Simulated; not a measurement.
The system is Br.

```
Br
1.0
     3.36325   -2.32255    0.00000
     3.36325    2.32255    0.00000
     0.00000    0.00000    8.70230
Br
4
Direct
  0.36510 0.63490 0.39010
  0.13490 0.86510 0.89010
  0.63490 0.36510 0.60990
  0.86510 0.13490 0.10990
```

Base run:

- Program: an electronic-structure code
- Functional: PBE
- Potentials or basis: all-electron LAPW, scalar-relativistic
- Cutoff: 319 eV (chosen from the basis error)
- Basis error allowed: 0.002 eV/atom
- k mesh: 7 × 7 × 3
- Occupations: fermi-dirac, width 0.05 eV
- Spin: no spin polarisation

Its results: band gap on the k mesh 1.91 eV, indirect (least direct gap 1.93 eV); pressure 1.8 GPa; largest force 0.868 eV/Å.

Problem. After a change of settings the same cell gave: band gap on the k mesh 1.85 eV, indirect (least direct gap 1.86 eV); pressure 0.1 GPa; largest force 0.722 eV/Å. Which change was it?
A. functional from PBE to r2SCAN
B. functional from PBE to PBEsol
C. functional from PBE to LDA

Solution. B.

PBEsol binds more tightly than PBE, so the same cell stands under less pressure.

Wall time of the runs with 4 atoms in the input: LDA band structure, 51 s; PBE band structure, 52 s; PBEsol band structure, 53 s; r2SCAN band structure, 55 s. They ran on 2 threads of Arm Neoverse V2. Each time covers all that its run computed. The hosts were shared, so the times are rough. The program was a development build.
